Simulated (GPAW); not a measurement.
Write an ASE script for GPAW 26.7.0 that does the following.

```yaml
Task: single point
Functional: PBE
Potentials_or_basis: GPAW PAW data sets (gpaw-data 1.2.1)
Cutoff: 600 eV
Basis: pw
k_mesh: 8 × 8 × 8
Occupations: gaussian, width 0.017 eV
Spin: no spin polarisation
Maxiter: 150
```

The structure of SnAs lies in POSCAR:

```
SnAs
1.0
    0.0000000000      2.8405000000      2.8405000000
    2.8405000000      0.0000000000      2.8405000000
    2.8405000000      2.8405000000      0.0000000000
Sn As
1 1
Direct
    0.0000000000      0.0000000000      0.0000000000
    0.5000000000      0.5000000000      0.5000000000
```

These files were run (other wordings do the same):

run.py

```python
from ase.dft.bandgap import bandgap
from ase.io import read, write
from ase.units import Bohr, GPa
from gpaw import GPAW, PW
from gpaw.elf import elf_from_dft_calculation

atoms = read('POSCAR')

calc = GPAW(mode=PW(600),
            xc='PBE',
            kpts={'size': (8, 8, 8), 'gamma': True},
            occupations={'name': 'methfessel-paxton', 'order': 0, 'width': 0.017},
            nbands=18,
            convergence={'density': 1e-05, 'energy': 1e-05},
            maxiter=150,
            txt='gpaw.txt')
atoms.calc = calc
energy = atoms.get_potential_energy()
forces = atoms.get_forces()
stress = atoms.get_stress()
calc.write('gs.gpw')
write('result.traj', atoms)
print(f'Energy: {energy:.6f} eV')
print('Forces (eV/A):')
print(forces.round(4))
print('Stress (GPa):', (stress / GPa).round(3))
print('Fermi level:', round(calc.get_fermi_level(), 4), 'eV')
print(f'Gap: {bandgap(calc)[0]:.4f} eV, direct: {bandgap(calc, direct=True)[0]:.4f} eV')

# fields on the real-space grid
write('density.cube', atoms, data=calc.get_pseudo_density() * Bohr**3)
write('potential.cube', atoms, data=calc.get_electrostatic_potential())
write('elf.cube', atoms, data=elf_from_dft_calculation(calc).data)
```

Potentials or basis: GPAW PAW data sets (gpaw-data 1.2.1), pw.

The run is started by

```bash
$ OMP_NUM_THREADS=1 python run.py
```

It gave:

The pressure is 4.6 GPa and the band gap on the k mesh is none (metal or under the smearing width).

It took 18 s on 1 thread of Arm Neoverse V1, with other jobs on the host, peak memory 0.16 GiB.
